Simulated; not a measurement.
**BaMg2Sb2: the gap against volume**

BaMg2Sb2, P-3m1, a = 4.708 Å, c = 7.964 Å. The structure is a COD entry; whether it is the stable form wasn't checked. The program: LDA, PAW, 420 eV, Γ-centred 6×6×4 mesh on 5 atoms, Gaussian smearing 0.02 eV; no spin polarisation. Shape and atoms are relaxed at each volume; x = ln(V/V0) with V0 = 30.572 Å³/atom. The gap is read at the mesh points alone.

```tsv
x	gap y (eV)
-0.1278	0.641
-0.0943	0.688
-0.0619	0.731
-0.0305	0.766
0.0000	0.791
0.0296	0.813
0.0583	0.833
0.0953	?
```

Fit a straight line to the other rows, give the volume deformation potential of the gap and its pressure coefficient, and predict the missing gap. B0 = 42.6 GPa.

Means x = -0.03237, y = 0.75186; Σ(Δx)² = 0.02693, ΣΔxΔy = 0.02759; the slope is their ratio. y = 0.7850 + 1.025 x. The slope is the deformation potential a = dE_g/d ln V = 1.02 eV, and dE_g/dP = −a/B0 = -24.1 meV/GPa. These are means over the range: the known rows next to V0 give a = 0.8 eV and -19 meV/GPa, nearer the values at zero pressure. With a term in x² added, the coefficient of x becomes 0.8366, 18 % less, which shows how far this figure hangs on the form. At x = 0.0953 the fit asked for gives 0.883 eV. The run gave 0.855 eV, so the fit is 0.028 eV too high, 13 % of the span of the series, against an rms of 0.009 eV on the fitted rows. The row lies outside the fitted range. With a term in x² added, a fit to the same known rows predicts 0.847 eV, so most of the miss is curvature that the known rows already hold.

Spin-orbit coupling is left out, which matters for the bands of heavy elements. Semilocal functionals give gaps under the measured ones; changes of the gap mostly carry over better.

Wall-clock times with 5 atoms in the input, where recorded: LDA fixed-volume relaxation (7 runs), 26 to 32 s each; LDA cell relaxation, 43 s. They ran on one thread of Arm Neoverse V2. Launch command: `dft run input.yaml --threads 1 --pin off --max-ram 2560MiB --backend cpu --events-out ev --progress --plain --runs-dir out`. This isn't a like-for-like benchmark. The hosts were shared with other jobs. The program was a development build.
